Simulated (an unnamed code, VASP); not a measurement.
Two plane-wave programs on FeO2

The input INCAR:

```
SYSTEM = FeO2
ALGO     = Normal         ! electronic algorithm
EDIFF    = 1E-7           ! SCF threshold, eV
ENCUT    = 520            ! plane-wave cutoff, eV
GGA      = PE             ! functional
ISIF     = 2              ! what is computed and relaxed
ISMEAR   = -1             ! smearing method
ISPIN    = 2              ! spin polarisation
LASPH    = .True.         ! aspherical terms in the spheres
LCHARG   = .False.        ! write CHGCAR
LMAXMIX  = 4              ! l up to which the mixer works
LORBIT   = 11             ! projections on sites
LREAL    = .False.        ! projectors in reciprocal space
LWAVE    = .False.        ! write WAVECAR
MAGMOM   = 3 0 0          ! initial moments
NBANDS   = 21             ! bands
NELM     = 150            ! most SCF steps
PREC     = Accurate       ! precision mode
SIGMA    = 0.05           ! smearing width, eV
```

KPOINTS

```
k-points
0
Gamma
  10 10 10
  0 0 0
```

File POSCAR:

```
FeO2
1.0
    1.4958539147      0.8636316603      4.9211385085
   -1.4958539147      0.8636316603      4.9211385085
    0.0000000000     -1.7272633207      4.9211385085
Fe O
1 2
Direct
    0.5000000000      0.5000000000      0.5000000000
    0.2320840000      0.2320840000      0.2320840000
    0.7679160000      0.7679160000      0.7679160000
```

The input input.yaml:

```yaml
crystal:
  lattice:
    - [1.4958539147, 0.8636316603, 4.9211385085]
    - [-1.4958539147, 0.8636316603, 4.9211385085]
    - [0.0, -1.7272633207, 4.9211385085]
  atoms:
    - { symbol: Fe, position: [0.5, 0.5, 0.5], spin: 3.0 }
    - { symbol: O, position: [0.232084, 0.232084, 0.232084] }
    - { symbol: O, position: [0.767916, 0.767916, 0.767916] }
hamiltonian:
  xc: pbe
  pseudopotentials: { kind: paw }
magnetization:
  spin_polarized: true
kpoints:
  mp_grid: { grid: [10, 10, 10] }
scf:
  occupations: { method: fermi_dirac, width: 0.05 }
output:
  forces: true
  stress: true
  eigenvalues: true
  write_density: true
  write_potential: true
  elf: true
  volumetric_format: npy
```

The cell comes from a database or a generator and needn't be the stable form of this composition.

Alike in both runs: task single point; functional PBE; k mesh 10 × 10 × 10; occupations fermi-dirac, width 0.05 eV; collinear spin, ferromagnetic start.

|  | VASP | unnamed code |
| --- | --- | --- |
| version | VASP 6.6.1 | unnamed code |
| potentials or method | VASP PAW PBE potentials, release 64 (Fe, O) | unnamed-code PAW |
| plane-wave cutoff (eV) | 520 | 420 |
| valence electrons in the cell | 20 | 28 |

```tsv
	VASP	unnamed code	unnamed code less VASP
gap on the k mesh at the Fermi level (eV)	none	none	-
pressure (GPa)	-18.5	-19.3	-0.84
largest component of the traceless stress (GPa)	8.66	9.20	+0.541
rms of the force components (eV/Å)	0.580	0.608	+0.0278
net moment per atom (μB)	0.67	0.67	0.000
size of the moment on the site where the two differ most (μB)	1.89	1.75	-0.139
```

Site moments also hang on the region over which each program counts them. Atom by atom the forces differ by 0.028 eV/Å (rms over components). A gap of «none» marks a metal or a gap that the smearing closes. The functional is the same, so the differences come from potentials, cutoffs and numerics. The two sets of potentials don't hold the same shells in valence.

Caveats: so large a pressure means that the cell lies far from this level's equilibrium, or that cutoff or potentials fall short; a cell with one magnetic atom can't hold antiferromagnetic order, which such compounds often take; semilocal functionals often make such compounds metallic where correlation or magnetic order opens a gap, which also shifts bond lengths; forces of over 1 eV/Å show positions far from the minimum, so gaps and moduli don't describe the material at rest; the pressure holds a Pulay correction of +0.7 GPa for the finite cutoff (unnamed code). With open d or f shells a metallic result of PBE can be an artefact of self-interaction; +U or a hybrid may open a gap.

Run times:

|  | VASP | unnamed code |
| --- | --- | --- |
| wall time | not given | 11 s |
| run on | 1 core | 2 threads |
| processor | Intel Xeon Platinum 8488C (Sapphire Rapids) | Arm Neoverse V1 |
| launch command | `mpirun -np 1 vasp_std > vasp.out` | `dft run input.yaml --threads 2 --pin off --max-ram 5120MiB --backend cpu --events-out ev --progress --plain --runs-dir out` |

Each run was timed once on a host shared with other jobs, which can slow it. A run may also have computed things that aren't shown. The unnamed code was a development build.
